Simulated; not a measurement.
**SnBr₄ — ⁷⁹Br nuclear quadrupole resonance**

Cell: a computed structure from the Materials Project (it need not be an observed phase), atoms as given.

Space group P2_1/c (No. 14); a = 10.5907, b = 7.1345, c = 10.7219 Å, β = 102.36°.

```
site  Wyckoff  site symmetry       x       y       z
  Sn       4e              1  0.7520  0.9226  0.1333
 Br5       4e              1  0.8090  0.0857  0.9514
 Br9       4e              1  0.9385  0.5746  0.8146
Br13       4e              1  0.6886  0.9019  0.5738
Br17       4e              1  0.5696  0.4149  0.6944
```

One atom of each set is listed.

Method: Kohn–Sham DFT, PBE, plane waves and PAW, scalar-relativistic, 420 eV cutoff, Γ-centred 3×4×3 k-points, Fermi–Dirac smearing 0.02 eV.

⁷⁹Br: I = 3/2, Q = 308.7 mb (year-2017 value). Static lattice, zero field.

Q: At which frequencies do the ⁷⁹Br NQR lines lie?

A: For I = 3/2 there is one line, ν = (|C_Q|/2)(1 + η²/3)^½.

```
site  atoms  V_zz (10²¹ V/m²)  C_Q (MHz)     η  line frequencies (MHz)
 Br5      4              55.6        415  0.03                   207.7
 Br9      4              55.5        415  0.02                   207.3
Br13      4              55.4        414  0.01                   206.8
Br17      4              54.8        409  0.00                   204.4
```

Q: And for ⁸¹Br (I = 3/2, Q = 257.9 mb) on Br5?

A: C_Q scales with Q to 347 MHz, with lines at 173.5 MHz.

At Br5, Br9, Br13 and Br17 V_zz points along its bond to Sn (within 1°) in each case.

The largest force is 0.3 eV/Å, so the atoms aren't at the calculated equilibrium and relaxing them would move these values. Without spin–orbit coupling (the program notes it for Sn) the gradients can shift by some per cent, and by up to a factor of two, as the program warns.

Hardware: 1 thread of Intel Xeon Platinum 8488C (Sapphire Rapids) (x86_64; 48 cores open to the job, memory cap 2.5 GiB, no GPU), a shared host with a load of 0.6 a core. Wall time 97 s, CPU time 97 s, peak memory 1.4 GiB.
